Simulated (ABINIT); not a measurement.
A run of ABINIT 10.8.3 (patched build) is set up as follows.

run.abi

```
pp_dirpath "./"
pseudos "Mg.GGA_PBE-JTH.xml, O.GGA_PBE-JTH.xml"

acell 3*1.0 Angstrom
rprim
     4.8286124700     0.0000000000     0.0000000000
     0.0000000000     4.8286124700     0.0000000000
     0.0000000000     0.0000000000     4.8286124700
ntypat 2
znucl 12 8
natom 12
typat 1 1 1 1 2 2 2 2 2 2 2 2
xred
     0.0000000000     0.0000000000     0.0000000000
     0.5000000000     0.0000000000     0.5000000000
     0.5000000000     0.5000000000     0.0000000000
     0.0000000000     0.5000000000     0.5000000000
     0.5894244400     0.9105755600     0.0894244400
     0.9105755600     0.0894244400     0.5894244400
     0.0894244400     0.5894244400     0.9105755600
     0.4105755600     0.4105755600     0.4105755600
     0.5894244400     0.5894244400     0.5894244400
     0.9105755600     0.4105755600     0.0894244400
     0.0894244400     0.9105755600     0.4105755600
     0.4105755600     0.0894244400     0.9105755600

ecut 23.0
pawecutdg 45.0

kptopt 1
ngkpt 4 4 4
nshiftk 1
shiftk 0.0 0.0 0.0

ixc 11

nband 53
occopt 3
tsmear 0.00183747

nstep 100
tolvrs 1.0e-9

iomode 3
prtwf 0
prteig 0
prtebands 0
enunit 1
prtden 1
prtvha 1
prtvclmb 1
prtpot 1
```

Potentials or basis: JTH PAW PBE v2.0.

Command:

```bash
$ abinit run.abi > log 2>&1
```

Q: Predict the band gap on the k mesh.

A: 3.95 eV, indirect (least direct gap 4.15 eV).

Q: Predict the pressure.

A: 5.4 GPa.

Forces in eV/Å, atoms in the order of the input:
```
Mg   0.000  0.000  0.000
Mg   0.000  0.000  0.000
Mg   0.000  0.000  0.000
Mg   0.000  0.000  0.000
O   -0.086  0.086 -0.086
O    0.086 -0.086 -0.086
O   -0.086 -0.086  0.086
O    0.086  0.086  0.086
O   -0.086 -0.086 -0.086
O    0.086  0.086 -0.086
O   -0.086  0.086  0.086
O    0.086 -0.086  0.086
```

Caveat: the atomic spheres overlap. PBE gaps usually lie below the measured ones, often by a third to a half.

Cost: the PBE single point behind this (12 atoms in its input) needed 1.9 min of wall time on one thread of Arm Neoverse V1. The host was shared with other jobs.
